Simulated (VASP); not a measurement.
# InP: X-ray absorption by the Bethe-Salpeter equation

InP, F-43m (no. 216), 2 atoms in the cell. PBE, X-ray absorption, Bethe-Salpeter equation; PAW potentials P_GW, In_d_GW (PBE set).

Element with the hole: P; Shell: 2p.

## Input

INCAR.step1:
```
SYSTEM = InP
ALGO = Normal
EDIFF = 1E-8
ENCUT = 300
GGA = PE
ISMEAR = 0
LASPH = .True.
LCHARG = .False.
LWAVE = .True.
PREC = Normal
SIGMA = 0.01
```

INCAR.step2, as INCAR.step1 but for:
```
- ALGO = Normal
+ ALGO = Exact
+ ISTART = 1
+ LOPTICS = .True.
+ NBANDS = 109
+ NELM = 1
```

INCAR.step3:
```
SYSTEM = InP
ALGO = EVGW0
EDIFF = 1E-8
ENCUT = 300
ENCUTGW = 200
GGA = PE
ISMEAR = 0
ISTART = 1
KPAR = 4
LASPH = .True.
LCHARG = .False.
LWAVE = .True.
NBANDS = 112
NBANDSGW = 29
NELMGW = 1
NOMEGA = 96
OMEGAMAX = 30
PREC = Normal
PRECFOCK = Fast
SIGMA = 0.01
```

INCAR.step4:
```
SYSTEM = InP
ALGO = BSE
ANTIRES = 0
CH_AMPLIFICATION = 1000.0
CLL = 1
CLN = 2
CLNT = 1
CSHIFT = 0.3
EDIFF = 1E-8
ENCUT = 300
ENCUTGW = 200
GGA = PE
IBSE = 2
ICORELEVEL = 2
ISMEAR = 0
ISTART = 1
LASPH = .True.
LCHARG = .False.
LWAVE = .False.
NBANDS = 112
NBANDSO = 0
NBANDSV = 20
PREC = Normal
PRECFOCK = Fast
SIGMA = 0.01
```

KPOINTS:
```
Automatic mesh
0
Gamma
  6 6 6
  0 0 0
```

POSCAR:
```
InP
1.0
    0.0000000000      2.9305000000      2.9305000000
    2.9305000000      0.0000000000      2.9305000000
    2.9305000000      2.9305000000      0.0000000000
P In
1 1
Direct
    0.7500000000      0.7500000000      0.7500000000
    0.0000000000      0.0000000000      0.0000000000
```

Commands (each step's output is kept before the next begins):
```
cat potpaw_PBE.64/P_GW/POTCAR potpaw_PBE.64/In_d_GW/POTCAR > POTCAR
cp INCAR.step1 INCAR
mpirun -np 4 vasp_std > vasp.out
cp INCAR.step2 INCAR
mpirun -np 4 vasp_std > vasp.out
cp INCAR.step3 INCAR
mpirun -np 4 vasp_std > vasp.out
cp INCAR.step4 INCAR
mpirun -np 4 vasp_std > vasp.out
```

## Result

- Onset on the program's own scale (eV): 129.0
- Main peak above the onset (eV): 14.4

Peaks of the broadened spectrum:

| Above the onset (eV) | Height relative to the largest peak |
|---|---|
| 1.3 | 0.40 |
| 4.0 | 0.35 |
| 7.5 | 0.49 |
| 10.6 | 0.90 |
| 14.4 | 1.00 |
| 18.4 | 0.91 |

Spectrum, largest value 1:

| Energy from the onset (eV) | Intensity |
|---|---|
| -3 | 0.01 |
| -2 | 0.02 |
| -1 | 0.05 |
| 0 | 0.19 |
| 1 | 0.39 |
| 2 | 0.36 |
| 3 | 0.32 |
| 4 | 0.35 |
| 5 | 0.34 |
| 6 | 0.38 |
| 7 | 0.47 |
| 8 | 0.48 |
| 9 | 0.53 |
| 10 | 0.81 |
| 11 | 0.86 |
| 12 | 0.63 |
| 13 | 0.63 |
| 14 | 0.96 |
| 15 | 0.88 |
| 16 | 0.73 |
| 17 | 0.83 |
| 18 | 0.90 |
| 19 | 0.87 |
| 20 | 0.78 |

The onset is where the spectrum, broadened by 0.6 eV, first reaches half the height of its first peak; its absolute energy rests on the level of a frozen core, so only differences between like runs count.

VASP 6.6.1 took 1290 s on 4 cores (Intel Xeon Platinum 8259CL @ 2.50GHz (Skylake/Cascade Lake)), a shared host.
